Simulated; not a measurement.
Li₂O: short molecular dynamics at 200 K

These are results of an electronic-structure code, DFT PBE, scalar-relativistic, plane waves, PAW, not measurements. The runs took a 420 eV cutoff, a shifted (0.5, 0.5, 0.5 steps) 2×2×2 mesh and Fermi–Dirac smearing (0.02 eV). The mesh is coarse. No spin polarisation.

18 atoms, starting at 1.00 times the perfect crystal's volume (space group Fm-3m, the cell as given, not relaxed at this level); constant energy, velocities drawn at 200 K, fixed cell; 66 steps of 0.75 fs. The run is short and not equilibrated.

First frame:

```xyz
18
Lattice="4.6190 2.3095 -2.3095 2.3095 4.6190 2.3095 4.6190 -2.3095 2.3095" Properties=species:S:1:pos:R:3 pbc="T T T"
Li    5.7737    1.1547    1.1547
Li    8.0832    3.4642    1.1547
Li    5.7738    3.4642   -1.1548
Li    3.4642    3.4642    1.1547
Li    3.4642    1.1547   -1.1547
Li    5.7737    3.4642    3.4642
Li    8.0832    3.4642    3.4642
Li    8.0832    1.1547    1.1547
Li    5.7737    1.1547   -1.1547
Li    3.4642    1.1547    1.1547
Li    5.7737    3.4642    1.1547
Li    5.7737    1.1547    3.4642
O     4.6190    0.0000    0.0000
O     6.9285    2.3095    0.0000
O     0.0000    0.0000    0.0000
O     2.3095    2.3095    0.0000
O     4.6190    4.6190    0.0000
O     4.6190    2.3095    2.3095
```

```yaml
Mean_temperature_over_the_second_half: 102 K
Mean_pressure_over_the_second_half_kinetic_part_included: 1.1 GPa
Mean_potential_energy_above_the_perfect_crystal_as_given_at_volume_ratio_1;_its_own_run_had_another_smearing_without_effect_beside_its_gap: 12 meV/atom
Drift_of_the_conserved_energy_over_the_run: 0.0096 meV/atom
Mean-square_drift_of_Li_from_first_to_last_step_mean_shift_of_all_atoms_removed: 0.01 Å²
Mean-square_drift_of_O_from_first_to_last_step_mean_shift_of_all_atoms_removed: 0.00 Å²
```

Pair distribution functions g(r), second half of the run, up to half the cell's height:

```
r (Å) Li-Li Li-O
 1.75    0.0   0.0
 1.85    0.0   0.9
 1.95    0.0  10.1
 2.05    0.0   7.2
 2.15    0.0   1.5
 2.25    5.2   0.0
```

Along the run (potential energy from its first value; pressure with the kinetic part):

| t (fs) | T (K) | ΔE_pot (meV/atom) | P (GPa) |
| --- | --- | --- | --- |
| 0.0 | 200 | 0.0 | 0.7 |
| 1.5 | 197 | 0.3 | 0.7 |
| 3.0 | 189 | 1.4 | 0.7 |
| 4.5 | 176 | 3.0 | 0.8 |
| 6.0 | 158 | 5.1 | 0.8 |
| 7.5 | 138 | 7.5 | 0.9 |
| 9.0 | 117 | 10.1 | 0.9 |
| 10.5 | 96 | 12.7 | 1.0 |
| 12.0 | 76 | 15.1 | 1.0 |
| 13.5 | 59 | 17.2 | 1.1 |
| 15.0 | 46 | 18.8 | 1.1 |
| 16.5 | 37 | 19.9 | 1.2 |
| 18.0 | 32 | 20.5 | 1.2 |
| 19.5 | 32 | 20.5 | 1.2 |
| 21.0 | 36 | 20.1 | 1.3 |
| 22.5 | 42 | 19.3 | 1.3 |
| 24.0 | 50 | 18.3 | 1.3 |
| 25.5 | 59 | 17.2 | 1.2 |
| 27.0 | 69 | 16.0 | 1.2 |
| 28.5 | 78 | 14.9 | 1.2 |
| 30.0 | 86 | 13.9 | 1.2 |
| 31.5 | 93 | 13.0 | 1.2 |
| 33.0 | 99 | 12.3 | 1.2 |
| 34.5 | 104 | 11.7 | 1.1 |
| 36.0 | 108 | 11.3 | 1.1 |
| 37.5 | 111 | 10.9 | 1.1 |
| 39.0 | 113 | 10.6 | 1.1 |
| 40.5 | 115 | 10.4 | 1.1 |
| 42.0 | 116 | 10.3 | 1.1 |
| 43.5 | 117 | 10.1 | 1.1 |
| 45.0 | 118 | 10.0 | 1.1 |
| 46.5 | 119 | 9.9 | 1.1 |
| 48.0 | 119 | 9.9 | 1.0 |
| 49.5 | 119 | 9.9 | 1.0 |

Cost: 1 run of about 2.8 core-minutes (earlier runs that led there not counted), on Intel Xeon Platinum 8259CL (Skylake/Cascade Lake) (shared hosts).